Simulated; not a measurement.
One structure, 3 elements: TiNi, ZrNi, HfNi

Plane-wave DFT with scalar-relativistic PAW potentials, cutoff 420 eV, Γ-centred meshes chosen by cell and gap, Gaussian smearing with energies taken to zero width. Every cell was relaxed (cell and atoms) in a run of its own, within the symmetry of its start. Functional: PBE.

All members share space group Cmcm and the same sites; only the element on one set of sites changes (Ti, Zr, Hf). Members needn't be the stable form of their composition. Energies over the elements, where given, are against the elements' standard states in the same functional (H₂, N₂, O₂ and halogens uncorrected, Hg as a solid). The first member:

Space group Cmcm (No. 63). a = 2.933 Å, b = 9.410 Å, c = 4.012 Å, α = 90.00°, β = 90.00°, γ = 90.00°
```tsv
atom	site	symmetry	x	y	z
Ti	4c	m2m	0.0000	0.6431	0.7500
Ni	4c	m2m	0.0000	0.9149	0.7500
```

| compound | V (Å³/atom) | a (Å) | b (Å) | c (Å) | energy over elements (eV/atom) |
| --- | --- | --- | --- | --- | --- |
| TiNi | 13.84 | 2.933 | 9.410 | 4.012 | -0.408 |
| HfNi | 16.37 | 3.257 | 9.851 | 4.082 | -0.509 |

Q: Predict the member with Zr.

A: V (Å³/atom) 16.80, a (Å) 3.299, b (Å) 9.996, c (Å) 4.077, energy over elements (eV/atom) -0.477. Interpolating linearly in period between Ti and Hf would give 15.11 Å³/atom (10.1 % too small), with -0.458 eV/atom over the elements. Over the whole series the volume has no steady trend down the group (least for Ti); all are metallic on the mesh; binding against the elements strengthens. Hf is no larger than Zr here (16.37 against 16.80 Å³/atom), as one expects from the lanthanide contraction and relativistic shrinking of 6s.

Spin-orbit coupling is left out, which matters for the bands of heavy elements. Spin polarisation was left out, and a magnetic state may lie lower.

Run times: 7 timed runs behind this took 5.6 s to 16 min of wall time each (median 17 s), on 1 to 4 threads of Arm Neoverse V2 or Intel Xeon 6975P-C (Granite Rapids), where recorded. Launch command of the longest: `dft run input.yaml --threads 1 --pin off --max-ram 2560MiB --backend cpu --events-out ev --progress --plain --runs-dir out`. Some hosts were shared, so the times are rough. The program was a development build.
